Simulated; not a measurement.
HfS2:

```
CELL_PARAMETERS angstrom
3.63966 0.00000 0.00000
-1.81983 3.15204 0.00000
0.00000 0.00000 6.05556
ATOMIC_POSITIONS crystal
Hf 0.00000 0.00000 0.00000
S 0.33333 0.66667 0.23605
S 0.66667 0.33333 0.76395
```

The cell is a database's computed one.

Base run:

| Quantity | Value |
| --- | --- |
| Program | unnamed code |
| Functional | LDA |
| Potentials or basis | built-in PAW |
| Cutoff | 420 eV (not typed: the program's choice for these potentials) |
| k mesh | 8 × 8 × 5 |
| Occupations | fermi-dirac, width 0.05 eV |
| Spin | no spin polarisation |

Its results: band gap on the k mesh 1.04 eV, indirect (least direct gap 1.76 eV); pressure -3.9 GPa; largest force 0.212 eV/Å.

The run is repeated on the same cell with these changes: functional from LDA to PBEsol. What comes out?

Band gap on the k mesh 1.11 eV, indirect (least direct gap 1.83 eV); pressure -1.5 GPa; largest force 0.014 eV/Å.

PBEsol binds less tightly than LDA, so the same cell stands under more pressure.

Caveats: spin-orbit coupling is left out, which moves the levels of the heavy elements; the PAW data sets come from PBE, with cores solved anew for the run's functional, which leaves a small shift of forces and pressure; this functional lacks dispersion, which binds the layers, so the pressure and a relaxed spacing across them are unreliable (some runs).

Wall-clock times with 3 atoms in the input: PBEsol band structure, 8.9 s; LDA band structure, 9 s. They ran on 2 threads of Intel Xeon at 2.5 GHz (Skylake/Cascade Lake). Launch command: `dft run input.yaml --threads 2 --pin off --max-ram 5632MiB --backend cpu --events-out ev --progress --plain --runs-dir out`. The times give a sense of scale, and aren't a controlled comparison. The hosts were shared, and the program was a development build.
